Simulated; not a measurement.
## YbAl3 under changes of volume

One of the cells (19.767 Å³/atom); the others are scaled copies at fixed shape and fractional positions:

```
Yb Al
1.0
     4.29210    0.00000    0.00000
     0.00000    4.29210    0.00000
     0.00000    0.00000    4.29210
Yb Al
1 3
Direct
  0.00000 0.00000 0.00000
  0.50000 0.00000 0.50000
  0.50000 0.50000 0.00000
  0.00000 0.50000 0.50000
```

The cell comes from a database or a generator and needn't be the stable form of this composition.

| Item | Value |
| --- | --- |
| Program | unnamed code |
| Functional | PBE |
| Potentials or basis | built-in PAW |
| Cutoff | 420 eV (not typed: the program's choice for these potentials) |
| k mesh | 6 × 6 × 6 |
| Occupations | fermi-dirac, width 0.05 eV |
| Spin | collinear spin, ferromagnetic start |
| Starting moments | [1.0, 0.0, 0.0, 0.0] μB |

| volume (Å³/atom) | energy over the lowest point (meV/atom) | pressure (GPa) |
| --- | --- | --- |
| 18.581 | 1.21 | 1.3 |
| 18.977 | 0.00 | -0.2 |
| 19.372 | ? | ? |
| 19.767 | 7.77 | -2.8 |
| 20.163 | 16.02 | -3.9 |
| 20.558 | 26.78 | -4.8 |
| 20.953 | 39.75 | -5.7 |

**Question.** What does the run at 19.372 Å³/atom give?

**Answer.** Energy over the lowest point 2.31 meV/atom; pressure -1.6 GPa.

Worked out: A Birch-Murnaghan fit of order 3 (a polynomial in V^(-2/3)) to the other rows has its minimum at 18.91 Å³/atom with B0 = V·E''(V) = 69 GPa and B' = 4.5. It gives 2.32 meV/atom at 19.372 Å³/atom, against the run's 2.31, and -dE/dV = -1.6 GPa, against -1.6.

Energies are extrapolated to zero smearing.

Caveats: without U or exact exchange the f levels are misplaced, which can close gaps and shift moments and volumes; the starting moments weren't kept.

Cost: 7 timed runs behind this (PBE single point; inputs of 4 atoms) needed 4.5 to 6.2 s of wall time each (median 4.8 s), on one thread of Intel Xeon at 2.3 GHz. Launch command: `dft run input.yaml --threads 1 --pin off --max-ram 3584MiB --backend cpu --events-out ev --progress --plain --runs-dir out`. The hosts were shared, and the program was a development build.
